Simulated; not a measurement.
## HgTe: how the energy converges with the cutoff

HgTe, P1, a = 4.642 Å, b = 4.598 Å, c = 10.348 Å, α, β, γ = 90.3°, 90.0°, 120.2°. The program: PBE, PAW, cutoff varied, Γ-centred 6×6×4 mesh on 6 atoms, Gaussian smearing 0.02 eV; no spin polarisation. Single points at one geometry with displaced atoms, the cutoff alone changed; ΔE is the energy at zero smearing over the run at 600 eV. The runs up to 350 eV lie under the cutoff recommended for these PAW datasets.

```tsv
cutoff (eV)	ΔE (meV/atom)
200	8945.27
250	?
300	94.87
350	5.26
420	1.60
```

**Question.** Assume ΔE falls exponentially with the cutoff, fit y = ln ΔE against x, the cutoff in eV, to the other rows, and predict the missing value.

**Answer.** y = 9.099, 4.553, 1.660, 0.470. Means x = 317.5, y = 3.9455; Σ(Δx)² = 25675, ΣΔxΔy = -1047; the slope is their ratio. y = 16.89 − 0.04077 x, a factor of ten per 56 eV. At 250 eV this gives ΔE = 810.38 meV/atom. The run gave 1140.65, a ratio of 0.71. Between neighbouring rows the decay runs from a factor of ten per 40 eV to one per 135 eV, so one exponential is only a rough guide. The fast fall gives way to a slow tail, so a fit to low cutoffs promises convergence too early.

This form isn't the usual stable structure of the compound.

Cost: 6 of the runs behind this (PBE single point; inputs of 6 atoms) needed 28 s to 1.8 min of wall time each (median 44 s), on one thread of Intel Xeon at 2.7 GHz. Launch command: `dft run input.yaml --threads 1 --pin off --max-ram 2560MiB --backend cpu --events-out ev --progress --plain --runs-dir out`. The hosts were shared, so the times are rough. The program was a development build.
